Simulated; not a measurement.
Crystal: CaF2 (Fluorite).

```
CELL_PARAMETERS angstrom
0.00000 2.73100 2.73100
2.73100 0.00000 2.73100
2.73100 2.73100 0.00000
ATOMIC_POSITIONS crystal
Ca 0.00000 0.00000 0.00000
F 0.75000 0.75000 0.75000
F 0.25000 0.25000 0.25000
```

Base run:

* Program: an electronic-structure code
* Functional: r2SCAN
* Potentials or basis: all-electron LAPW, scalar-relativistic
* Cutoff: 240 eV (chosen from the basis error)
* Basis error allowed: 0.002 eV/atom
* k mesh: 8 × 8 × 8
* Occupations: fermi-dirac, width 0.05 eV
* Spin: no spin polarisation

Its results: band gap on the k mesh 7.95 eV, indirect (least direct gap 8.21 eV); pressure -1.1 GPa.

The run is repeated on the same cell with these changes: functional from r2SCAN to PBE. What comes out?

Band gap on the k mesh 7.29 eV, indirect (least direct gap 7.55 eV); pressure 2.2 GPa.

r2SCAN gives the wider gap, since meta-GGAs in the generalised Kohn-Sham scheme recover part of the derivative discontinuity.

Wall-clock times with 3 atoms in the input: PBE band structure, 6.1 s; r2SCAN band structure, 6.7 s. They ran on 2 threads of Arm Neoverse V2. Each time covers all that its run computed. The hosts were shared, so the times are rough. The program was a development build.
